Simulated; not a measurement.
## ScCuO2: pressure against volume scale

Periodic Kohn-Sham DFT of a crystal at fixed atoms, scaled to volume_scale times the given cell; pressure positive in compression, energy less spherical unpolarised free atoms, largest_vzz the field gradient of largest size among the nuclei. The results are calculated, by an electronic-structure code.

The cell before it is scaled or strained (space group R-3m, No. 166):
```
ScCuO2
1.0
      1.6077     0.9282     5.6963
     -1.6077     0.9282     5.6963
      0.0000    -1.8565     5.6963
Sc Cu O
1 1 2
Direct
  0.50000 0.50000 0.50000
  0.00000 0.00000 0.00000
  0.10520 0.10520 0.10520
  0.89480 0.89480 0.89480
```

Settings of every row: method frozen-core PAW; functional PBEsol; relativity scalar; k mesh 12x12x12; filling fermi-dirac; smearing width 0.05 eV; wave cutoff 420 eV; paw set soft_2.

Atom start moment: 0 on all atoms.

Limits: PAW files made with PBE.

| row | volume scale | V (Å³/atom) | pressure (GPa) | largest V_zz (1e21 V/m^2) |
| --- | --- | --- | --- | --- |
| 1 | 0.96 | 12.241 | 3.614 | -7.162 |
| 2 | 0.99 | 12.624 | ? | ? |
| 3 | 1 | 12.752 | -2.868 | -6.252 |
| 4 | 1.02 | 13.006 | -5.616 | -5.834 |
| 5 | 1.06 | 13.516 | -10.288 | -5.071 |

Question: what pressure should row 2 give?

Worked fit of pressure. Take u = (V_r/V)^(2/3) − 1 with V_r = 12.879 Å³ an atom, which is twice the finite (Eulerian) strain; such expansions in the strain, on which the Birch-Murnaghan equation of state is built, carry the rest volume and the bulk modulus. The shown rows have u = 0.03445, 0.00663, -0.00652, -0.03167. Least squares give pressure = −4.2792 + 208.61 × u + 595.67 × u² GPa; a straight line predicts inner rows, each left out in turn, worse (root mean square 0.43 against 0.0041 GPa). The rows lie off it by 0.000, 0.002, -0.002, 0.000. The pressure vanishes at u = 0.0194, or V = 12.51 Å³ an atom, and there the bulk modulus at fixed shape and fractions is B = −V dP/dV = (2/3)(1 + u) dP/du = 158 GPa. Letting shape and atoms relax would as a rule lower it, by much in layered, chain or molecular crystals. The withheld row has u = 0.01342, so the fit gives −4.2792 + 208.61 × (0.01342) + 595.67 × (0.01342)² = -1.372 GPa.

The calculation gave -1.377 GPa. The fit lies 0.005 GPa (0.036 % of the column's range) above it; its largest miss of a shown row is 0.002 GPa.

The other values of row 2: largest V_zz -6.472 1e21 V/m^2.

Time and hardware: 5 timed runs behind this (inputs of 4 atoms) took 11 to 56 s of wall time each (median 12 s), on one thread of Arm Neoverse V1 or Arm Neoverse V2. Launch command: `dft run input.yaml --threads 1 --pin off --max-ram 4096MiB --backend cpu --events-out ev --progress --plain --runs-dir out`. The hosts were shared, so the times are rough. The program was a development build.
